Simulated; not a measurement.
# LaRhSi3 (LaSi3Rh-type): a single-point run

Aim: a sound single-point run of LaRhSi3 (LaSi3Rh-type). The structure is shown as the input types it.

Computed with an electronic-structure code (DFT PBE, scalar-relativistic, plane waves, PAW, unless a step's input says otherwise).

1 further run of the same task is left out (it didn't finish). Runs told in other sessions of the task aren't counted.

**Experimental background.**

LaRhSi₃: measured structural, superconducting and electronic properties

These values refer to the non-centrosymmetric tetragonal phase of LaRhSi₃, space group I4mm, with the BaNiSn₃ structure. Rietveld refinement of X-ray data from a powdered, arc-melted and annealed sample gave a = 4.2694 ± 0.0003 Å and c = 9.8357 ± 0.0010 Å at room temperature [1]. Thermal expansion and zero-point motion make this cell larger than a static one, by roughly a few tenths of a percent in length.

Polycrystalline material made in the same way becomes superconducting at 2.16 ± 0.08 K in zero field, as seen in magnetic susceptibility, resistivity and specific heat [1]. The normal-state specific heat gives an electronic coefficient of 6.04 mJ/(mol K²) per formula unit [1]. The T³ term, fitted between 2.25 and 7 K, corresponds to a Debye temperature of 357 K, counting all atoms in the formula unit [1].

De Haas–van Alphen work on single crystals, quoted from earlier studies, found effective masses up to 1.6 mₑ [1].

The least direct value is the electron-phonon coupling, λ ≈ 0.5, obtained from the transition and Debye temperatures by McMillan's formula with an assumed μ* = 0.13; the source concludes that coupling is weak [1]. A λ of this size would raise the electronic coefficient about 1.5-fold above the bare band value.

Sources

[1] "Specific heat and $\mu$SR study on the noncentrosymmetric superconductor LaRhSi3" (2011, arXiv:1108.0193)

This is context; the session makes no direct comparison.

### 1 The starting structure

Symmetry: I4mm, No. 107, tetragonal system. The conventional cell has a = 4.286 Å, b = 4.286 Å, c = 9.876 Å, α = 90.00°, β = 90.00°, γ = 90.00°. La (site symmetry 4mm) has 12 Si at 3.15 to 3.36 Å and 5 Rh at 3.39 to 3.41 Å in its first shell of neighbours. Rh (site symmetry 4mm) is surrounded by 5 Si at 2.39 to 2.40 Å. Si (site symmetry 4mm) has 1 Rh at 2.40 Å and 4 Si at 2.60 Å and 4 La at 3.15 Å in its first shell of neighbours. Si (site symmetry 2mm) is surrounded by 2 Rh at 2.39 Å and 2 Si at 2.60 Å and 4 La at 3.18 to 3.36 Å.

Structure file:

```xyz
5
Lattice="-2.1430 2.1430 4.9382 2.1430 -2.1430 4.9382 2.1430 2.1430 -4.9382" Properties=species:S:1:pos:R:3 pbc="T T T"
La    0.0000    0.0000    9.8763
Rh    0.0000    0.0000    6.4617
Si    0.0000    0.0000    4.0612
Si    2.1430    0.0000    2.5905
Si    0.0000    2.1430    2.5905
```

### 2 Running it

Input file input.yaml:

```yaml
crystal:
  lattice:
    - [-2.1429765066, 2.1429765066, 4.938246811]
    - [2.1429765066, -2.1429765066, 4.938246811]
    - [2.1429765066, 2.1429765066, -4.938246811]
  atoms:
    - { symbol: La, position: [0.9999815815, 0.9999815815, 0.0] }
    - { symbol: Rh, position: [0.6542484496, 0.6542484496, 0.0] }
    - { symbol: Si, position: [0.4111947692, 0.4111947692, 0.0] }
    - { symbol: Si, position: [0.2622870949, 0.7622870949, 0.5] }
    - { symbol: Si, position: [0.7622870949, 0.2622870949, 0.5] }
basis:
  ecutwfc: 420
  ecutrho_ratio: 2
kpoints:
  mp_grid: { grid: [10, 10, 10] }
hamiltonian:
  xc: pbe
scf:
  occupations: { method: gaussian, width: 0.05 }
  max_iter: 50
output:
  forces: true
  stress: true
```

The run is started by

```sh
> dft run input.yaml --threads 4 --pin off --max-ram 7168MiB --backend cpu --events-out ev --progress --plain --runs-dir out
```

**Question.** How will this run end, and is anything wrong with its input?

This run ends as converged, with warnings (cutoff below recommended). Its log warns: «basis.ecutrho_ratio = 2 (ecutrho = 840 eV) is below the records' recommended 1680 eV»

Look at the input: basis.ecutrho_ratio is 2. The risk: density grid too coarse. It still converged here, which does not make the setting sound.

To check: set basis.ecutrho_ratio to 4.

Of two timed runs behind this (inputs of 5 atoms), the shorter took 7 s of wall time and the longer 50 s, on 4 threads of Arm Neoverse V2. For example: PBE single point, 50 s. The hosts were shared, so the times are rough. The program was a development build.
